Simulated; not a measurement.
Runs of the program on Sb. Symmetry: Im-3m, No. 229, cubic system. Conventional cell: a = 3.743 Å, b = 3.743 Å, c = 3.743 Å, α = 90.00°, β = 90.00°, γ = 90.00°. Sb (site symmetry m-3m) has 8 Sb at 3.24 Å as nearest neighbours. This isn't the form of Sb at room conditions, which is rhombohedral.

```csv
task,level,spin,cell,cutoff (eV),points for each segment of the path,gap on the mesh (eV),pressure (GPa),relaxed volume (Å³/atom)
band structure,PBEsol,"SOC, no magnetisation",as given,420,14,none,0.0,-
relaxation of cell and atoms,r2SCAN,off,relaxed,500,-,none,0.0,(a)
relaxation of cell and atoms,RPBE,off,relaxed,420,-,none,0.0,28.13
band structure,PBEsol,off,as given,420,14,none,0.0,-
relaxation of cell and atoms,PBE,off,relaxed,420,-,none,0.0,27.50
relaxation of cell and atoms,revPBE,off,relaxed,420,-,none,0.0,27.95
relaxation of cell and atoms,LDA,off,relaxed,420,-,none,0.0,25.74
relaxation of cell and atoms,PBEsol,off,relaxed,420,-,none,0.0,26.21
relaxation of cell and atoms,BLYP,off,relaxed,420,-,none,0.0,(b)
```

Alike in all rows: potentials or basis built-in PAW; k mesh 10 × 10 × 10; smearing fermi-dirac 0.05 eV.

Question: Estimate the missing entries.

Answer: (a) 27.21; (b) 30.28.

Caveats: the PAW data sets come from PBE, with cores solved anew for the run's functional, which leaves a small shift of forces and pressure (some runs); the plane-wave basis is chosen anew once the cell has moved, so the energies of steps on either side of that aren't comparable (some runs); spin-orbit coupling is left out, which moves the levels of the heavy elements (some runs); the volume moved by over 15 % (some runs).

A k mesh can miss the band edges, and rows without SOC leave out spin-orbit coupling on Sb.

A gap of «none» marks a metal or a gap under the smearing width.

Timing: 9 timed runs behind this needed 1.2 to 6.3 s of wall time each (median 2.5 s), on 2 threads of Arm Neoverse V2. Of these: PBEsol band structure, 1.2 s; BLYP cell relaxation, 2.3 s; LDA cell relaxation, 2.4 s; revPBE cell relaxation, 2.6 s; RPBE cell relaxation, 3 s; PBEsol band structure with spin-orbit coupling, 6.3 s. Launch command: `dft run input.yaml --threads 2 --pin off --max-ram 5632MiB --backend cpu --events-out ev --progress --plain --runs-dir out`. This isn't a like-for-like benchmark. The hosts were shared, so the times are rough. The program was a development build.
